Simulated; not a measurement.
# Nb2O5 (C2): single point with PBE

Aim: the single point of Nb2O5 with PBE.

Everything below comes from runs of the program. Logs are shortened: lines on timing, memory, paths and dates and some standing lists are left out, and cuts for length are marked.

## 1. The cell of the first run

It takes space group C2 (No. 5, monoclinic). Conventional cell: a = 6.182 Å, b = 5.253 Å, c = 5.755 Å, α = 90.00°, β = 119.11°, γ = 90.00°. Nb (site symmetry 1) has 4 O at 1.87 to 2.04 Å as nearest neighbours. O (site symmetry 1) is surrounded by 2 Nb at 1.94 to 2.04 Å. O (site symmetry 1) has 2 Nb at 1.87 to 2.02 Å as nearest neighbours. Around O (site symmetry 2) lie 4 Nb at 2.16 to 2.40 Å and 2 O at 2.35 Å.

The cell comes from a database or a generator and needn't be the stable form of this composition.

## 2. Single point, PBE (strained by -2 %)

File input.yaml:

```yaml
crystal:
  lattice:
    - [3.091102, -2.626306, 0.0]
    - [3.091102, 2.626306, 0.0]
    - [-2.800159, 0.0, 5.02812814]
  atoms:
    - { symbol: Nb, position: [0.150302, 0.229092, 0.295059] }
    - { symbol: Nb, position: [0.770908, 0.849698, 0.704941] }
    - { symbol: O, position: [0.362684, 0.791066, 0.353734] }
    - { symbol: O, position: [0.762114, 0.88408, 0.036049] }
    - { symbol: O, position: [0.11592, 0.237886, 0.963951] }
    - { symbol: O, position: [0.208934, 0.637316, 0.646266] }
    - { symbol: O, position: [0.71714, 0.28286, 0.5] }
hamiltonian:
  xc: pbe
  pseudopotentials: { kind: paw }
kpoints:
  mp_grid: { grid: [5, 5, 4] }
scf:
  occupations: { method: fermi_dirac, width: 0.05 }
output:
  forces: true
  stress: true
  eigenvalues: true
  write_density: true
  write_potential: true
  elf: true
  volumetric_format: npy
```

Potentials or basis: built-in PAW.

Started as:

```
> dft run input.yaml --threads 4 --pin off --max-ram 11264MiB --backend cpu --events-out ev --progress --plain --runs-dir out
```

The program printed:

```text
Warning: RAYON_NUM_THREADS=4 ignored (pool sized by the plan → 4); use --threads N
Engine: dft, aarch64-unknown-linux-gnu
Pseudopotentials: kind: paw
Pseudopotential: Nb, paw, valence charge 13, recommended cutoff 420 eV (normal), Nb.paw
Pseudopotential: O, paw, valence charge 6, recommended cutoff 420 eV (normal), O.paw
Functional definition: PBE
  parameter kappa = 0.804
  parameter beta = 0.06672455060314922
  exchange = pbe_x(kappa = kappa, mu = beta*pi^2/3)
  correlation = pbe_c(beta = beta)
Crystal: 7 atoms, lattice volume = 81.638 Å³
Basis set: ecut = 420 eV, 1605 PW (Γ), exchange–correlation on 60×60×80 points (8 copies of the dense FFT grid, shifted against one another)
Bands: 35, of which v1, the nominal top of the filled ones, is band 28 counted from 1 (27 counted from 0)
Symmetry: 2 space group operations
Space group: C2 (ITA 5), of the structure as read, at distance tolerance 4.3e-5 Å
k-points: 33 of 100 (time reversal used)
Non-local potential: Nb, projectors of the file, l = 0: 3, l = 1: 2, l = 2: 2, l = 3: 1
Non-local potential: O, projectors of the file, l = 0: 2, l = 1: 2, l = 2: 1
PAW form: soft (Blöchl's): semilocal exchange-correlation on the pseudo side does not see the compensation charge
PAW one-centre angular grid: Nb, 590 points (default); XC on 64 Gauss nodes
PAW one-centre angular grid: O, 110 points (default); XC on 64 Gauss nodes
Initial density: superposition of atomic densities (neutral atoms: chi_scale 0, normalization atom), corrected by the library's trained network
Initial wavefunctions: pseudopotential atomic-orbital guess
Functional: x = pbe(κ = 0.804, μ = 0.2195149727645171), c = pbe(β = 0.06672455060314922)
SCF iter   1: F=—  HF=-11945.516212 eV  |F-HF|=—  |Δ(HF+E_count)|=         —  Δρ=7.17e-3  dr2=1.81e-2  ethr=1.77e-3  ⟨swp⟩=6.0  Hψ=4760  notcnv=0
preconditioner: auto → Resta (q_TF=auto, 2.562 Å⁻¹)  ε∞=7.2  [insulator: Δε(μ)=1.992 eV  Ē_g=10.411 eV  σ=0.050 eV  W_gap=1.00  n_scr=28 (ndim 8)  ℏωp=26.0 eV  f_vac=0.059  D(μ)=0.00/eV (n_scr^D=0)  ε∞_Penn≈7.2]
SCF iter   2: F=—  HF=-11945.517905 eV  |F-HF|=—  |Δ(HF+E_count)|=   1.69e-3  Δρ=3.82e-3  dr2=4.62e-3  ethr=3.24e-5  ⟨swp⟩=2.5  Hψ=1959  notcnv=0
SCF iter   3: F=—  HF=-11945.519212 eV  |F-HF|=—  |Δ(HF+E_count)|=   1.31e-3  Δρ=1.73e-3  dr2=2.05e-3  ethr=8.24e-6  ⟨swp⟩=2.0  Hψ=1677  notcnv=0
SCF iter   4: F=—  HF=-11945.519260 eV  |F-HF|=—  |Δ(HF+E_count)|=   4.85e-5  Δρ=3.18e-4  dr2=8.61e-5  ethr=3.67e-6  ⟨swp⟩=2.0  Hψ=1559  notcnv=0
SCF iter   5: F=—  HF=-11945.519310 eV  |F-HF|=—  |Δ(HF+E_count)|=   4.94e-5  Δρ=2.34e-4  dr2=4.30e-5  ethr=1.54e-7  ⟨swp⟩=2.0  Hψ=1759  notcnv=0
SCF iter   6: F=—  HF=-11945.519309 eV  |F-HF|=—  |Δ(HF+E_count)|=   3.09e-7  Δρ=8.18e-5  dr2=5.94e-6  ethr=7.68e-8  ⟨swp⟩=2.0  Hψ=1736  notcnv=0
SCF iter   7: F=—  HF=-11945.519312 eV  |F-HF|=—  |Δ(HF+E_count)|=   2.90e-6  Δρ=2.23e-5  dr2=5.61e-7  ethr=1.06e-8  ⟨swp⟩=2.0  Hψ=1609  notcnv=0
SCF iter   8: F=—  HF=-11945.519313 eV  |F-HF|=—  |Δ(HF+E_count)|=   7.41e-7  Δρ=1.55e-5  dr2=1.97e-7  ethr=1.79e-10  ⟨swp⟩=13.0  Hψ=8793  notcnv=0
SCF iter   9: F=-11945.519313 eV  HF=-11945.519313 eV  |F-HF|=6.54e-9  |Δ(HF+E_count)|=   8.21e-9  Δρ=5.75e-6  dr2=2.64e-8  ethr=1.79e-10  ⟨swp⟩=8.2  Hψ=7004  notcnv=0
SCF 1 converged in 9 iterations: F = -11945.519313 eV  dr2 = 2.64e-8
SCF converged after 9 iterations
Free energy (F): -11945.519313 eV
Harris-Foulkes:  -11945.519313 eV  (|F-HF|=6.54e-9)
Internal energy: -11945.519313 eV  (E = F + TS)
E sigma→0 (E₀):  -11945.519313 eV
Fermi energy:    10.680998 eV
--- Per-component energies (eV) ---
  E_band       = -319.947051
  E_kinetic    = 1660.032797
  E_local      = -3665.772034  (includes V_loc(G=0)·N_el)
  E_nonlocal   = 470.484807
  E_hartree    = 1249.644646
  E_xc         = -719.398013
  E_vxc        = -895.643795  (∫ρ·V_xc dr)
  E_paw        = -6932.922971  (= ΣΔE_a)
  E_vpaw       = -388.349440  (= ΣTr[D̂ρ^β])
  E_aug_tail   = 0.012172  (compensation charges beyond the density's cutoff)
  E_ewald      = -4007.600716
  E_smearing   = -0.000000  (= −TS)
  E_closure    = 0.000000  (closes the sum)
  Σ components = -11945.519313   (vs F -11945.519313, Δ=0.00e0)
--- Forces (eV/Å), atoms counted from 1 ---
  atom   1  Nb    -0.03983576    -0.35555315     0.35149572
  atom   2  Nb     0.03983576    -0.35555315    -0.35149572
  atom   3  O      0.27194193     0.27179145     0.01104368
  atom   4  O      0.24151045    -0.02320822    -0.01147600
  atom   5  O     -0.24151045    -0.02320822     0.01147600
  atom   6  O     -0.27194193     0.27179145    -0.01104368
  atom   7  O     -0.00000000     0.21397636     0.00000000
  max |Σ_I F_I| component: 3.65e-5 eV/Å
--- Stress (GPa, compression-positive) ---
       -0.903929      -0.000000      -0.309959
       -0.000000      -1.504287      -0.000000
       -0.309960      -0.000000       2.740544
  P = ⅓ Tr σ = 0.1108 GPa (1.108 kbar)
--- Band table (eV; the first three rows and the last of 33) ---
  k-point 0: bands = ["-45.7175", "-45.6554", "-22.2556", "-21.9329", "-21.7902", "-21.7598", "-21.6899", "-21.5724", "-8.9411", "-7.1514", "-7.1022", "-6.9056", "-6.8554", "3.9513", "4.2694", "4.6263", "4.9765", "5.9663", "5.9810", "6.3189", "6.8178", "6.8812", "7.2097", "7.7027", "7.9141", "8.2044", "8.6364", "9.7147", "12.7012", "12.8394", "13.1517", "13.5013", "13.7982", "14.5830", "15.2716"]
  k-point 1: bands = ["-45.7085", "-45.6644", "-22.1890", "-21.9406", "-21.8468", "-21.7145", "-21.6936", "-21.6238", "-8.7283", "-7.2229", "-7.1824", "-7.0595", "-6.8076", "3.9867", "4.3812", "4.4587", "5.2414", "5.4830", "6.0323", "6.2724", "6.7404", "6.8940", "7.5916", "7.8508", "8.0403", "8.1185", "8.7118", "9.4757", "12.5744", "12.8771", "13.3079", "13.7683", "13.9583", "14.3410", "15.1528"]
  k-point 2: bands = ["-45.6896", "-45.6835", "-22.0894", "-21.9432", "-21.9075", "-21.7467", "-21.6694", "-21.6595", "-8.4142", "-7.5155", "-7.2341", "-7.1329", "-6.7482", "4.1029", "4.3247", "4.5632", "5.0760", "5.2610", "5.9178", "6.4125", "6.7147", "7.4032", "7.4394", "7.8542", "8.0858", "8.4771", "8.7671", "8.9021", "12.9416", "12.9798", "13.1559", "13.7055", "13.9971", "14.5151", "15.0385"]
  k-point 32: bands = ["-45.7045", "-45.6635", "-22.1919", "-22.0108", "-21.8731", "-21.7707", "-21.6692", "-21.6653", "-7.7021", "-7.4302", "-7.3199", "-7.1035", "-6.8350", "4.0334", "4.1216", "4.7607", "5.0137", "5.3792", "6.0729", "6.2860", "6.7005", "6.9394", "7.6701", "7.8811", "7.9424", "8.3313", "9.0296", "9.1588", "11.9922", "12.2572", "12.4985", "13.3338", "14.0590", "14.7699", "15.1116"]
```

v_z.tsv:

```text
# z_ang	v_es[eV]	v_tot[eV]
# format = dft-planar-average/11
# xc	pbe
# density_cutoff_ev	1680
# datasets	Nb=:simpson_from_first_knot:soft	O=:simpson_from_first_knot:soft
# lattice	3.091102000	-2.626306000	0.000000000
# lattice	3.091102000	2.626306000	0.000000000
# lattice	-2.800159000	0.000000000	5.028128140
# sites	7
# site	41	0.346533438	0.206926650	1.483594461
# site	41	3.035511562	0.206926650	3.544533679
# site	8	2.575847489	1.125062217	1.778619879
# site	8	4.987610634	0.320320038	0.181258991
# site	8	-1.605565634	0.320320038	4.846869149
# site	8	0.806197511	1.125062217	3.249508261
# site	8	1.691022500	-1.140552170	2.514064070
0.000000	7.707569e0	-2.885333e0
0.143881	7.895026e0	-2.600661e0
0.287763	8.411398e0	-1.840547e0
0.431644	9.132546e0	-7.733881e-1
0.575526	9.662062e0	1.277473e-1
0.719407	9.480737e0	1.997078e-1
[... 32 lines left out ...]
5.467492	8.411398e0	-1.840547e0
5.611374	7.895026e0	-2.600661e0
```

Run time: 3.7 s. Hardware: 4 threads of Arm Neoverse V2, shared host; peak memory 0.39 GiB.

What came out:

| Quantity | Value |
| --- | --- |
| Free energy | -11945.5193 eV |
| Pressure | 0.1 GPa |
| Largest force | 0.502 eV/Å |
| Band gap on the k mesh | 2.01 eV, indirect (least direct gap 2.52 eV) |

Forces on the atoms (eV/Å):
```
Nb  -0.040 -0.356  0.351
Nb   0.040 -0.356 -0.351
O    0.272  0.272  0.011
O    0.242 -0.023 -0.011
O   -0.242 -0.023  0.011
O   -0.272  0.272 -0.011
O    0.000  0.214  0.000
```

Caveat: odd divisions of the mesh miss points on the zone boundary, where band edges often lie, so the gap on the mesh can be too wide; the pressure holds a Pulay correction of +0.7 GPa for the finite cutoff. A k mesh can miss the band edges.
